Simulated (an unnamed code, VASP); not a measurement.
**One calculation of AgBr, two programs**

run.py

```python
from ase.calculators.vasp import Vasp
from ase.dft.bandgap import bandgap
from ase.io import read

atoms = read('AgBr.cif')
calc = Vasp(
    directory='calc',
    xc='pbe',
    pp='PBE',
    setups={'base': 'minimal', 'Ag': '_GW', 'Br': '_GW'},
    prec='Accurate',
    encut=550,
    ediff=1e-07,
    ismear=0,
    sigma=0.1,
    lreal=False,
    lasph=True,
    nelm=80,
    algo='Normal',
    isif=2,
    lwave=False,
    lcharg=True,
    lelf=True,
    lvhar=True,
    kpts=[8, 8, 8],
    gamma=True,
    nbands=16,
)
atoms.calc = calc

print('energy (eV):', atoms.get_potential_energy())
print('free energy (eV):', atoms.get_potential_energy(force_consistent=True))
print('forces (eV/A):')
print(atoms.get_forces())
print('stress (eV/A^3, Voigt):', atoms.get_stress())
print('Fermi level (eV):', calc.get_fermi_level())
gap, top, bottom = bandgap(calc)
print('band gap (eV):', gap, 'from (spin, k, band)', top, 'to', bottom)
```

AgBr.cif

```cif
data_AgBr
_cell_length_a 4.05900506
_cell_length_b 4.05900506
_cell_length_c 4.05900506
_cell_angle_alpha 60.00000000
_cell_angle_beta 60.00000000
_cell_angle_gamma 60.00000000
_space_group_name_H-M_alt 'P1'
_space_group_name_Hall 'P 1'
_space_group_IT_number 1
loop_
_space_group_symop_operation_xyz
'x,y,z'
loop_
_atom_site_label
_atom_site_type_symbol
_atom_site_symmetry_multiplicity
_atom_site_Wyckoff_symbol
_atom_site_fract_x
_atom_site_fract_y
_atom_site_fract_z
_atom_site_occupancy
Ag1 Ag 1 a 0.0000000000 0.0000000000 0.0000000000 1
Br1 Br 1 a 0.5000000000 0.5000000000 0.5000000000 1
```

Contents of input.yaml:

```yaml
crystal:
  lattice:
    - [0.0, 2.87015, 2.87015]
    - [2.87015, 0.0, 2.87015]
    - [2.87015, 2.87015, 0.0]
  atoms:
    - { symbol: Ag, position: [0.0, 0.0, 0.0] }
    - { symbol: Br, position: [0.5, 0.5, 0.5] }
hamiltonian:
  xc: pbe
  pseudopotentials: { kind: paw }
kpoints:
  mp_grid: { grid: [8, 8, 8] }
scf:
  occupations: { method: gaussian, width: 0.1 }
output:
  forces: true
  stress: true
  eigenvalues: true
```

Alike in both runs: task single point; functional PBE; k mesh 8 × 8 × 8; occupations gaussian, width 0.1 eV; no spin polarisation.

```csv
,VASP,unnamed code
version,VASP 6.6.1,unnamed code
potentials or method,"VASP PAW PBE potentials, release 64 (Ag_GW, Br_GW)",unnamed-code PAW
plane-wave cutoff (eV),550,420
valence electrons in the cell,18,26
```

VASP gave:

```
gap on the k mesh at the Fermi level (eV) : 0.66
least direct gap on the mesh (eV)         : 2.60
pressure (GPa)                            : 2.2
```

Q: What did the unnamed code give for the same quantities?

A: gap on the k mesh at the Fermi level (eV): 0.67; least direct gap on the mesh (eV): 2.61; pressure (GPa): 2.3.

With one functional, cell and mesh, what is left measures potentials, basis and numerics. The two sets of potentials don't hold the same shells in valence.

A k mesh can miss the band edges. A hybrid or GW would open this gap; PBE tends to underestimate it.

How long it took:

- unnamed code: 0.81 s of wall time on 2 threads of an Arm Neoverse V1, started by `dft run input.yaml --threads 2 --pin off --max-ram 5632MiB --backend cpu --events-out ev --progress --plain --runs-dir out`.

Each time is that of a single run on a shared host, so it is rough. A run may also have computed things that aren't shown. The unnamed code was a development build.
